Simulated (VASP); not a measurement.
# CsI (Fm-3m) in VASP: notebook

The runs below take CsI through single point, with PBEsol.

All numbers are computed with VASP 6.6.1; they aren't measurements. Logs are shortened: lines on timing, memory, paths and dates and some standing lists are left out, and cuts for length are marked.

### Step 1. The structure

The structure is cubic, space group Fm-3m (No. 225). Conventional cell: a = 7.810 Å, b = 7.810 Å, c = 7.810 Å, α = 90.00°, β = 90.00°, γ = 90.00°. Cs (site symmetry m-3m) has 6 I at 3.91 Å as nearest neighbours. I (site symmetry m-3m) has 6 Cs at 3.91 Å as nearest neighbours.

The cell comes from a database or a generator and needn't be the stable form of this composition.

### Step 2. Single point, PBEsol

INCAR

```
SYSTEM = CsI
ADDGRID = .False. ; ALGO = Normal
EDIFF = 1E-6 ; ENCUT = 340
GGA = PS ; ISIF = 2
ISMEAR = 0 ; LASPH = .True.
LCHARG = .False. ; LREAL = .False.
LWAVE = .False. ; NELM = 100
PREC = Accurate ; SIGMA = 0.05
```

KPOINTS

```
k-points
0
Gamma
  2 2 2
  0 0 0
```

POSCAR

```
CsI
1.0
    0.0000000000      3.9050812520      3.9050812520
    3.9050812520      0.0000000000      3.9050812520
    3.9050812520      3.9050812520      0.0000000000
Cs I
1 1
Direct
    0.0068730000      0.0052240000      0.0037130000
    0.4739350000      0.5114000000      0.5078310000
```

Potentials or basis: VASP PAW PBE potentials, release 64 (Cs_sv, I).

Run with:

```bash
$ cat potpaw_PBE.64/Cs_sv/POTCAR potpaw_PBE.64/I/POTCAR > POTCAR
$ mpirun -np 1 vasp_std > vasp.out
```

OUTCAR:

```text
SYSTEM = CsI
   EDIFF = 1E-6
   ENCUT = 340
   GGA = PS
   ISIF = 2
   ISMEAR = 0
   LASPH = .True.
   LREAL = .False.
   NELM = 100
   PREC = Accurate

 Found      8 irreducible k-points:

 Following reciprocal coordinates:
            Coordinates               Weight
  0.000000  0.000000  0.000000      1.000000
  0.500000  0.000000  0.000000      1.000000
  0.000000  0.500000  0.000000      1.000000
  0.000000  0.000000  0.500000      1.000000
  0.500000  0.500000  0.500000      1.000000
  0.500000  0.500000  0.000000      1.000000
   k-points           NKPTS =      8   k-points in BZ     NKDIM =      8   number of bands    NBANDS=     12
   number of dos      NEDOS =    301   number of ions     NIONS =      2
   total plane-waves  NPLWV =  46656
   dimension x,y,z NGX =    36 NGY =   36 NGZ =   36
   dimension x,y,z NGXF=    72 NGYF=   72 NGZF=   72
   ions per type =               1   1
   NGX,Y,Z   is equivalent  to a cutoff of  10.84, 10.84, 10.84 a.u.
   NGXF,Y,Z  is equivalent  to a cutoff of  21.67, 21.67, 21.67 a.u.
 SYSTEM =  CsI
   PREC   = accura    normal or accurate (medium, high low for compatibility)
   ISTART =      0    job   : 0-new  1-cont  2-samecut
   ICHARG =      2    charge: 1-file 2-atom 10-const
   ISPIN  =      1    spin polarized calculation?
   LNONCOLLINEAR =      F non collinear calculations
   LSORBIT =      F    spin-orbit coupling
   LASPH  =      T    aspherical Exc in radial PAW
   ENCUT  =  340.0 eV  24.99 Ry    5.00 a.u.   8.30  8.30  8.30*2*pi/ulx,y,z
   NELM   =    100;   NELMIN=  2; NELMDL= -5     # of ELM steps
   EDIFF  = 0.1E-05   stopping-criterion for ELM
   LREAL  =      F    real-space projection
   EDIFFG = 0.1E-04   stopping-criterion for IOM
   NSW    =      0    number of steps for IOM
   IBRION =     -1    ionic relax: 0-MD 1-quasi-New 2-CG
   NFREE  =      0    steps in history (QN), initial steepest desc. (CG)
   ISIF   =      2    stress and relaxation
   ISYM   =      2    0-nonsym 1-usesym 2-fastsym
   POTIM  = 0.5000    time-step for ionic-motion
   TEBEG  =    0.0;   TEEND  =   0.0 temperature during run
   PSTRESS=    0.0 pullay stress
   NELECT =      16.0000    total number of electrons
   NUPDOWN=      -1.0000    fix difference up-down
   EMIN   =  10.00;   EMAX   =-10.00  energy-range for DOS
   EFERMI =   0.00;   METHOD = LEGACY
   ISMEAR =     0;   SIGMA  =   0.05  broadening in eV -4-tet -1-fermi 0-gaus
   EFERMI_NEDOS =   21; number of points for ismear=-14 and -15
   IALGO  =     38    algorithm
   IMIX   =      4    mixing-type and parameters
     AMIX     =   0.40;   BMIX     =  1.00
     AMIX_MAG =   1.60;   BMIX_MAG =  1.00
  volume/ion in A,a.u.               =      59.55       401.87
  Fermi-wavevector in a.u.,A,eV,Ry     =   0.838445  1.584432  9.564767  0.702991
  Thomas-Fermi vector in A             =   1.952501
   LORBIT       =      0    0 simple, 1 ext, 2 COOP (PROOUT), +10 PAW based schemes
   GGA     = PS    functional components
   LHFCALC =     F    Hartree Fock is set to
   AEXX    =    0.0000 exact exchange contribution
   IVDW    =     0    specifies the selected vdW correction
   LEPSILON=     F    determine dielectric tensor
   LRPA    =     F    only Hartree local field effects (RPA)
 non-spin polarized calculation
 Gauss-broadening in eV      SIGMA  =   0.05
  energy-cutoff  :      340.00
  volume of cell :      119.10
 maximum number of plane-waves:      1694
 NGX is ok and might be reduce to    36
   NGX = 17   NGY = 17   NGZ = 17

 number of electron      16.0000000 magnetization

 Free energy of the ion-electron system (eV)
  ---------------------------------------------------
  ext. energy  EPLUGINS =         0.00000000
  ---------------------------------------------------
  free energy    TOTEN  =        -5.69668348 eV

  energy without entropy =       -5.69668348  energy(sigma->0) =       -5.69668348

 E-fermi :  -0.5524     XC(G=0):  -6.8503

 val. band max:       -0.8144703166   @ k =   0.0000   0.0000   0.0000
 cond. band min:       2.9545447882   @ k =   0.0000   0.0000   0.0000
 fundamental gap:      3.7690151048
 Fermi energy:        -0.5524249964

 k-point     1 :       0.0000    0.0000    0.0000
  band No.  band energies     occupation
      1     -20.8041      2.00000
      2     -11.0167      2.00000
      3      -7.5861      2.00000
      4      -7.5840      2.00000
      5      -7.5825      2.00000
      6      -0.8157      2.00000
      7      -0.8147      2.00000
      8      -0.8145      2.00000
      9       2.9545      0.00000
     10       4.7742      0.00000
     11       4.7874      0.00000
     12       4.8053      0.00000

 k-point     2 :       0.5000    0.0000    0.0000
  band No.  band energies     occupation
      1     -20.7967      2.00000
      2     -11.0551      2.00000
      3      -7.5899      2.00000
      4      -7.5882      2.00000
      5      -7.5430      2.00000
      6      -1.6021      2.00000
      7      -1.1484      2.00000
      8      -1.1478      2.00000
      9       4.9275      0.00000
     10       5.4755      0.00000
     11       6.4520      0.00000
     12       6.4724      0.00000

 k-point     3 :       0.0000    0.5000    0.0000
  band No.  band energies     occupation
      1     -20.7966      2.00000
      2     -11.0576      2.00000
      3      -7.5907      2.00000
      4      -7.5889      2.00000
      5      -7.5396      2.00000
      6      -1.6012      2.00000
      7      -1.1431      2.00000
      8      -1.1371      2.00000
      9       4.9215      0.00000
     10       5.4306      0.00000
     11       6.4375      0.00000
     12       6.4549      0.00000

 k-point     4 :       0.0000    0.0000    0.5000
  band No.  band energies     occupation
      1     -20.7966      2.00000
      2     -11.0576      2.00000
      3      -7.5907      2.00000
      4      -7.5889      2.00000
      5      -7.5396      2.00000
      6      -1.6012      2.00000
      7      -1.1430      2.00000
      8      -1.1369      2.00000
      9       4.9214      0.00000
     10       5.4296      0.00000
     11       6.4382      0.00000
     12       6.4536      0.00000

 k-point     5 :       0.5000    0.5000    0.5000
  band No.  band energies     occupation
      1     -20.7967      2.00000
      2     -11.0564      2.00000
      3      -7.5903      2.00000
      4      -7.5887      2.00000
      5      -7.5411      2.00000
      6      -1.6017      2.00000
      7      -1.1454      2.00000
      8      -1.1421      2.00000
      9       4.9238      0.00000
     10       5.4513      0.00000
     11       6.4361      0.00000
     12       6.4708      0.00000

 k-point     6 :       0.5000    0.5000    0.0000
  band No.  band energies     occupation
      1     -20.7946      2.00000
      2     -10.9883      2.00000
      3      -7.7439      2.00000
      4      -7.6496      2.00000
      5      -7.6473      2.00000
      6      -1.1106      2.00000
      7      -0.9157      2.00000
      8      -0.9089      2.00000
      9       3.5949      0.00000
     10       4.9392      0.00000
     11       6.1026      0.00000
     12       6.3483      0.00000

 [... further k-points ...]
[... 5 lines left out ...]
  --------------------------------------------------------------------------------------
  -------------------------------------------------------------------------------------
  Total       -0.2736742     -0.2053882     -0.2161396      0.0031178     -0.0080825      0.0028699
  in kB       -3.6814953     -2.7629042     -2.9075335      0.0419406     -0.1087263      0.0386069
  external PRESSURE =      -3.1173110 kB  Pullay stress =       0.0000000 kB

 VOLUME and BASIS-vectors are now :
 -----------------------------------------------------------------------------
  energy-cutoff  :      340.00
  volume of cell :      119.10
      direct lattice vectors                 reciprocal lattice vectors
     0.000000000  3.905081252  3.905081252    -0.128038309  0.128038309  0.128038309
     3.905081252  0.000000000  3.905081252     0.128038309 -0.128038309  0.128038309
     3.905081252  3.905081252  0.000000000     0.128038309  0.128038309 -0.128038309

 POSITION                                       TOTAL-FORCE (eV/Angst)
 -----------------------------------------------------------------------------------
      0.03490      0.04134      0.04724         0.020342     -0.060164     -0.055372
      3.98018      3.83388      3.84781        -0.020342      0.060164      0.055372
 -----------------------------------------------------------------------------------
    total drift:                                0.000140      0.000115      0.000081

  FREE ENERGIE OF THE ION-ELECTRON SYSTEM (eV)
  ---------------------------------------------------
  free  energy   TOTEN  =        -5.6966834797 eV

  energy  without entropy=       -5.6966834797  energy(sigma->0) =       -5.69668348
```

OSZICAR:

```text
N       E                     dE             d eps       ncg     rms          rms(c)
DAV:   1     0.812467445442E+02    0.81247E+02   -0.46303E+03   192   0.766E+02
DAV:   2     0.783733538012E+00   -0.80463E+02   -0.75816E+02   288   0.143E+02
DAV:   3    -0.575560265046E+01   -0.65393E+01   -0.65067E+01   244   0.493E+01
DAV:   4    -0.584978603527E+01   -0.94183E-01   -0.94136E-01   264   0.753E+00
DAV:   5    -0.585075999485E+01   -0.97396E-03   -0.97392E-03   236   0.757E-01    0.145E+00
DAV:   6    -0.569998566221E+01    0.15077E+00   -0.20982E-01   248   0.201E+00    0.105E+00
DAV:   7    -0.568238242076E+01    0.17603E-01   -0.17260E-01   232   0.181E+00    0.626E-01
DAV:   8    -0.569464413085E+01   -0.12262E-01   -0.14320E-02   216   0.731E-01    0.699E-02
DAV:   9    -0.569640407131E+01   -0.17599E-02   -0.25501E-03   244   0.271E-01    0.838E-02
DAV:  10    -0.569666794995E+01   -0.26388E-03   -0.31715E-04   216   0.102E-01    0.243E-02
DAV:  11    -0.569667300542E+01   -0.50555E-05   -0.10575E-04   232   0.473E-02    0.555E-03
DAV:  12    -0.569668326718E+01   -0.10262E-04   -0.16902E-05   216   0.240E-02    0.288E-03
DAV:  13    -0.569668347965E+01   -0.21247E-06   -0.43789E-07   184   0.374E-03
   1 F= -.56966835E+01 E0= -.56966835E+01  d E =-.113276E-13
```

Wall time 6.5 s (1 thread of AMD EPYC 9R45 (Zen 5), shared host); peak memory 0.16 GiB.

These settings aren't checked as converged: the numbers below hold their error.

What came out:

- Free energy: -5.6967 eV
- Pressure: -0.3 GPa
- Largest force: 0.084 eV/Å
- Band gap on the k mesh: 3.77 eV, direct

Caveat: the k mesh is coarse (spacing up to 0.70 Å⁻¹), so the values aren't converged; the PAW data sets were made with another functional, which shifts forces and pressure a little; spin-orbit coupling is left out, which moves the levels of the heavy elements.

### Step 3. Single point, PBEsol

Changes to INCAR since step 2:

```diff
@@ -2,3 +2,3 @@
 ADDGRID = .False. ; ALGO = Normal
-EDIFF = 1E-6 ; ENCUT = 340
+EDIFF = 1E-6 ; ENCUT = 400
 GGA = PS ; ISIF = 2
```

KPOINTS is that of step 2.

POSCAR

```
CsI
1.0
    0.0000000000      3.9050812520      3.9050812520
    3.9050812520      0.0000000000      3.9050812520
    3.9050812520      3.9050812520      0.0000000000
Cs I
1 1
Direct
    0.0000000000      0.0000000000      0.0000000000
    0.5000000000      0.5000000000      0.5000000000
```

Potentials or basis: VASP PAW PBE potentials, release 64 (Cs_sv, I).

Run with:

```bash
$ cat potpaw_PBE.64/Cs_sv/POTCAR potpaw_PBE.64/I/POTCAR > POTCAR
$ mpirun -np 1 vasp_std > vasp.out
```

OUTCAR:

```text
SYSTEM = CsI
   EDIFF = 1E-6
   ENCUT = 400
   GGA = PS
   ISIF = 2
   ISMEAR = 0
   LASPH = .True.
   LREAL = .False.
   NELM = 100
   PREC = Accurate

 Found      3 irreducible k-points:

 Following reciprocal coordinates:
            Coordinates               Weight
  0.000000  0.000000  0.000000      1.000000
  0.500000  0.000000  0.000000      4.000000
  0.500000  0.500000  0.000000      3.000000
   k-points           NKPTS =      3   k-points in BZ     NKDIM =      3   number of bands    NBANDS=     12
   number of dos      NEDOS =    301   number of ions     NIONS =      2
   total plane-waves  NPLWV =  46656
   dimension x,y,z NGX =    36 NGY =   36 NGZ =   36
   dimension x,y,z NGXF=    72 NGYF=   72 NGZF=   72
   ions per type =               1   1
   NGX,Y,Z   is equivalent  to a cutoff of  10.84, 10.84, 10.84 a.u.
   NGXF,Y,Z  is equivalent  to a cutoff of  21.67, 21.67, 21.67 a.u.
 SYSTEM =  CsI
   PREC   = accura    normal or accurate (medium, high low for compatibility)
   ISTART =      0    job   : 0-new  1-cont  2-samecut
   ICHARG =      2    charge: 1-file 2-atom 10-const
   ISPIN  =      1    spin polarized calculation?
   LNONCOLLINEAR =      F non collinear calculations
   LSORBIT =      F    spin-orbit coupling
   LASPH  =      T    aspherical Exc in radial PAW
   ENCUT  =  400.0 eV  29.40 Ry    5.42 a.u.   9.01  9.01  9.01*2*pi/ulx,y,z
   NELM   =    100;   NELMIN=  2; NELMDL= -5     # of ELM steps
   EDIFF  = 0.1E-05   stopping-criterion for ELM
   LREAL  =      F    real-space projection
   EDIFFG = 0.1E-04   stopping-criterion for IOM
   NSW    =      0    number of steps for IOM
   IBRION =     -1    ionic relax: 0-MD 1-quasi-New 2-CG
   NFREE  =      0    steps in history (QN), initial steepest desc. (CG)
   ISIF   =      2    stress and relaxation
   ISYM   =      2    0-nonsym 1-usesym 2-fastsym
   POTIM  = 0.5000    time-step for ionic-motion
   TEBEG  =    0.0;   TEEND  =   0.0 temperature during run
   PSTRESS=    0.0 pullay stress
   NELECT =      16.0000    total number of electrons
   NUPDOWN=      -1.0000    fix difference up-down
   EMIN   =  10.00;   EMAX   =-10.00  energy-range for DOS
   EFERMI =   0.00;   METHOD = LEGACY
   ISMEAR =     0;   SIGMA  =   0.05  broadening in eV -4-tet -1-fermi 0-gaus
   EFERMI_NEDOS =   21; number of points for ismear=-14 and -15
   IALGO  =     38    algorithm
   IMIX   =      4    mixing-type and parameters
     AMIX     =   0.40;   BMIX     =  1.00
     AMIX_MAG =   1.60;   BMIX_MAG =  1.00
  volume/ion in A,a.u.               =      59.55       401.87
  Fermi-wavevector in a.u.,A,eV,Ry     =   0.838445  1.584432  9.564767  0.702991
  Thomas-Fermi vector in A             =   1.952501
   LORBIT       =      0    0 simple, 1 ext, 2 COOP (PROOUT), +10 PAW based schemes
   GGA     = PS    functional components
   LHFCALC =     F    Hartree Fock is set to
   AEXX    =    0.0000 exact exchange contribution
   IVDW    =     0    specifies the selected vdW correction
   LEPSILON=     F    determine dielectric tensor
   LRPA    =     F    only Hartree local field effects (RPA)
 non-spin polarized calculation
 Gauss-broadening in eV      SIGMA  =   0.05
  energy-cutoff  :      400.00
  volume of cell :      119.10
 maximum number of plane-waves:      2200
 NGX is ok and might be reduce to    36
   NGX = 17   NGY = 17   NGZ = 17

 number of electron      16.0000001 magnetization

 Free energy of the ion-electron system (eV)
  ---------------------------------------------------
  ext. energy  EPLUGINS =         0.00000000
  ---------------------------------------------------
  free energy    TOTEN  =        -5.70335871 eV

  energy without entropy =       -5.70335871  energy(sigma->0) =       -5.70335871

 E-fermi :  -0.5543     XC(G=0):  -6.8526

 val. band max:       -0.8063383841   @ k =   0.0000   0.0000   0.0000
 cond. band min:       2.9543528492   @ k =   0.0000   0.0000   0.0000
 fundamental gap:      3.7606912333
 Fermi energy:        -0.5542537882

 k-point     1 :       0.0000    0.0000    0.0000
  band No.  band energies     occupation
      1     -20.8094      2.00000
      2     -11.0113      2.00000
      3      -7.5877      2.00000
      4      -7.5877      2.00000
      5      -7.5877      2.00000
      6      -0.8063      2.00000
      7      -0.8063      2.00000
      8      -0.8063      2.00000
      9       2.9544      0.00000
     10       4.7759      0.00000
     11       4.7759      0.00000
     12       4.7759      0.00000

 k-point     2 :       0.5000    0.0000    0.0000
  band No.  band energies     occupation
      1     -20.8020      2.00000
      2     -11.0506      2.00000
      3      -7.5913      2.00000
      4      -7.5913      2.00000
      5      -7.5460      2.00000
      6      -1.6014      2.00000
      7      -1.1441      2.00000
      8      -1.1441      2.00000
      9       4.9399      0.00000
     10       5.4492      0.00000
     11       6.4718      0.00000
     12       6.4718      0.00000

 k-point     3 :       0.5000    0.5000    0.0000
  band No.  band energies     occupation
      1     -20.7999      2.00000
      2     -10.9803      2.00000
      3      -7.7486      2.00000
      4      -7.6525      2.00000
      5      -7.6524      2.00000
      6      -1.1116      2.00000
      7      -0.9075      2.00000
      8      -0.9075      2.00000
      9       3.5814      0.00000
     10       4.9396      0.00000
     11       6.0908      0.00000
     12       6.4439      0.00000

------------------------ aborting loop because EDIFF is reached ----------------------------------------

  FORCE on cell =-STRESS in cart. coord.  units (eV):
  Direction    XX          YY          ZZ          XY          YZ          ZX
  --------------------------------------------------------------------------------------
  -------------------------------------------------------------------------------------
  Total       -0.2568772     -0.2568772     -0.2568772     -0.0000000      0.0000000      0.0000000
  in kB       -3.4555393     -3.4555393     -3.4555393     -0.0000000      0.0000000      0.0000000
  external PRESSURE =      -3.4555393 kB  Pullay stress =       0.0000000 kB

 VOLUME and BASIS-vectors are now :
 -----------------------------------------------------------------------------
  energy-cutoff  :      400.00
  volume of cell :      119.10
      direct lattice vectors                 reciprocal lattice vectors
     0.000000000  3.905081252  3.905081252    -0.128038309  0.128038309  0.128038309
     3.905081252  0.000000000  3.905081252     0.128038309 -0.128038309  0.128038309
     3.905081252  3.905081252  0.000000000     0.128038309  0.128038309 -0.128038309

 POSITION                                       TOTAL-FORCE (eV/Angst)
 -----------------------------------------------------------------------------------
      0.00000      0.00000      0.00000         0.000000      0.000000     -0.000000
      3.90508      3.90508      3.90508        -0.000000     -0.000000      0.000000
 -----------------------------------------------------------------------------------
    total drift:                                0.000000      0.000000      0.000000

  FREE ENERGIE OF THE ION-ELECTRON SYSTEM (eV)
  ---------------------------------------------------
  free  energy   TOTEN  =        -5.7033587120 eV

  energy  without entropy=       -5.7033587120  energy(sigma->0) =       -5.70335871
```

It took 4.6 s on 1 thread of AMD EPYC 9R45 (Zen 5), shared host; peak memory 0.15 GiB.

These settings aren't checked as converged: the numbers below hold their error.

Results:

- Free energy: -5.7034 eV
- Pressure: -0.3 GPa
- Band gap on the k mesh: 3.76 eV, direct

Caveat: the k mesh is coarse (spacing up to 0.70 Å⁻¹), so the values aren't converged; the PAW data sets were made with another functional, which shifts forces and pressure a little; spin-orbit coupling is left out, which moves the levels of the heavy elements.
